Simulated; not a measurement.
Crystal: TaF3.

```xyz
4
Lattice="3.9012 0.0000 0.0000 0.0000 3.9012 0.0000 0.0000 0.0000 3.9012" Properties=species:S:1:pos:R:3 pbc="T T T"
Ta    0.0000    0.0000    0.0000
F     0.0000    0.0000    1.9506
F     0.0000    1.9506    0.0000
F     1.9506    0.0000    0.0000
```

```yaml
Program: an electronic-structure code
Task: relaxation of cell and atoms
Functional: r2SCAN
Potentials_or_basis: built-in PAW
Cutoff: "500 eV (not typed: the program's choice for these potentials)"
k_mesh: 5 × 5 × 5
Occupations: fermi-dirac, width 0.05 eV
Spin: no spin polarisation
```

At the start: volume 14.84 Å³/atom.

Q: How do energy, volume and symmetry change on relaxing?

A: It ends after 7 steps and the volume is 17.09 Å³/atom (+15.2 %); space group Pm-3m (No. 221, to 0.05 Å).

Step by step:
| step | energy change (eV) | largest force (eV/Å) | volume (Å³) |
| --- | --- | --- | --- |
| 1 | 0.0000 | 0.0000 | 59.37 |
| 2 | -0.5340 | 0.0000 | 66.70 |
| 3 | -0.5485 | 0.0000 | 68.04 |
| 4 | -0.5490 | 0.0000 | 68.42 |
| 5 | -0.5531 | 0.0000 | 68.42 |
| 6 | -0.5532 | 0.0000 | 68.38 |
| 7 | -0.5531 | 0.0000 | 68.38 |

Final structure:
```
Ta F
1.0
     4.08924    0.00000    0.00000
     0.00000    4.08924    0.00000
     0.00000    0.00000    4.08924
Ta F
1 3
Direct
  0.00000 0.00000 0.00000
  0.00000 0.00000 0.50000
  0.00000 0.50000 0.00000
  0.50000 0.00000 0.00000
```

Caveat: the volume moved by over 15 %; the plane-wave basis is chosen anew once the cell has moved, so the energies of steps on either side of that aren't comparable; the PAW data sets come from PBE, with cores solved anew for the run's functional, which leaves a small shift of forces and pressure.

Run time: the r2SCAN cell relaxation behind this (4 atoms in its input) took 10 s of wall time on 2 threads of Arm Neoverse V1, with a peak memory of 0.43 GiB. The command was `dft run input.yaml --threads 2 --pin off --max-ram 5632MiB --backend cpu --events-out ev --progress --plain --runs-dir out`. The host was shared, and the program was a development build.
